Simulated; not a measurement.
# Sr2N as a strained film

Method: DFT PBE, scalar-relativistic, plane waves, PAW. Settings: 420 eV cutoff, 12×12×2 k-mesh, Gaussian smearing of 0.10 eV, no spin polarisation.

The relaxed crystal:

```
CELL_PARAMETERS angstrom
3.85000 0.00000 0.00000
-1.92500 3.33420 0.00000
0.00000 0.00000 20.92030
ATOMIC_POSITIONS crystal
Sr 0.33333 0.66667 0.93449
Sr 0.00000 0.00000 0.73218
Sr 0.00000 0.00000 0.26782
Sr 0.66667 0.33333 0.06551
Sr 0.66667 0.33333 0.60115
Sr 0.33333 0.66667 0.39885
N 0.00000 0.00000 0.00000
N 0.66667 0.33333 0.33333
N 0.33333 0.66667 0.66667
```

The a-b plane is strained alike in both directions, as on a substrate, while c and the atoms relax within the symmetry that the strain leaves. Stress is positive in compression; energies are free energies at the smearing used, per atom. In a metal the modulus and the response of c depend on the k mesh and the smearing, and in simple metals such as Al they can be off by tens of per cent.

A cell with an odd number of electrons and no spin polarisation is a metal by construction and may be lower with spin.

```
strain (%) c (Å)  σ in plane (GPa)  ΔE (meV/atom)
      -3.0  21.0353              3.08          16.45
      -2.0  20.9988              1.99           7.22
      -1.0  20.9665              0.97           1.80
      +0.0  20.9203              0.01           0.00
      +1.0  20.8778             -0.88           1.65
      +2.0  20.8380             -1.71           6.56
      +3.0  20.7930             -2.49          14.56
```

Get the biaxial modulus twice, from the stresses and from the energies of the innermost pair.

From stress: M = −Δσ/Δε = (0.97 − (-0.88)) / 0.020 = 92 GPa. Two in-plane directions each store σε/2, so the energy density is Mε²: M = (mean ΔE)/(V ε²) = 1.72 meV / (29.839 Å³ × 0.010²) × 0.16022 GPa Å³/meV = 93 GPa. The two agree.

How well does Mε², with M from the stresses, predict the outermost points?

15.5 meV predicted against 16.4 computed at -3.0 %; 15.5 meV predicted against 14.6 computed at +3.0 %. Compression costs more than stretching, the usual sign of bonds that stiffen as they shorten.

How does c respond, and up to what thickness can a film with 1 % or 2 % misfit stay coherent on a thick substrate?

c answers with ε_c = −0.21 ε. In an isotropic solid that ratio is 2ν/(1 − ν), so ν = r/(2 + r) = 0.10. A film of thickness h stores Mε²h per area, 9.2 mJ/m² per nm at 1 %. The Matthews–Blakeslee balance for pure edge misfit dislocations, h = b/(8πf(1 + ν)) × (ln(h/b) + 1), with b taken as the in-plane vector a = 3.85 Å, solved by iteration, gives 5.0 nm at f = 1 % and 1.8 nm at 2 %. This is an isotropic estimate in which the moduli cancel; the real Burgers vector, glide system, anisotropy and slow kinetics can shift it by a factor of a few, mostly upward.

Wall-clock times with 9 atoms in the input, where recorded: PBE single point, 29 s; PBE cell relaxation (6 runs), 76 s to 2 min each. They ran on one thread (processor not recorded). Launch command of the longest: `dft run input.yaml --threads 1 --pin off --max-ram 1331MiB --backend cpu --events-out ev --progress --plain --runs-dir out`. This isn't a like-for-like benchmark. The program was a development build.
